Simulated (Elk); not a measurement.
An Elk run on Ag with settings drawn from a wide range, so not all are converged; totals and levels move with the basis, and no second program has checked them. These are results of DFT, PBE, all-electron APW+lo, Dirac cores, scalar-relativistic bands (Elk 11.2.3 with local patches), not measurements. Elk's input is in atomic units.

Command: `OMP_NUM_THREADS=1 elk` The run took 17 s on 1 thread of Arm Neoverse V2, on a shared host, peak memory 0.07 GiB.

```
tasks
  0
  110
  115
  195

xctype
  20

rgkmax
  5.5

gmaxvr
  16

lmaxapw
  10

lmaxo
  8

lmaxi
  4

nrmtscf
  2

nempty
  8

epspot
  1e-06

epsengy
  1e-05

maxscl
  100

swidth
  0.008

stype
  0

lradstp
  4

mixtype
  3

hmaxvr
  4

tforce
  .true.

lorbcnd
  .true.

sppath
  './'

avec
  0.00000000000 3.87805472027 3.87805472027
  3.87805472027 0.00000000000 3.87805472027
  3.87805472027 3.87805472027 0.00000000000

atoms
  1
  'Ag.in'
  1
  0.000000000000 0.000000000000 0.000000000000   0.000 0.000 0.000

ngridk
  11 11 11
```

Muffin-tin radii in the species files: Ag 2.53 bohr.

The cell is the one relaxed in the Materials Project (mp-124), not relaxed further here; entries there can be hypothetical.

What does the run give?

It converged; total energy -5317.2189 Ha, charge error 0.0002 e; sphere charges Ag 45.72 e; gap none; Ag core levels 1s 25313.3, 2s 3723.8, 2p1/2 3460.2, 2p3/2 3284.9, 3s 680.4, 3p1/2 575.6, 3p3/2 544.7, 3d3/2 359.2, 3d5/2 352.9 eV below the Fermi level; 16 SCF iterations.
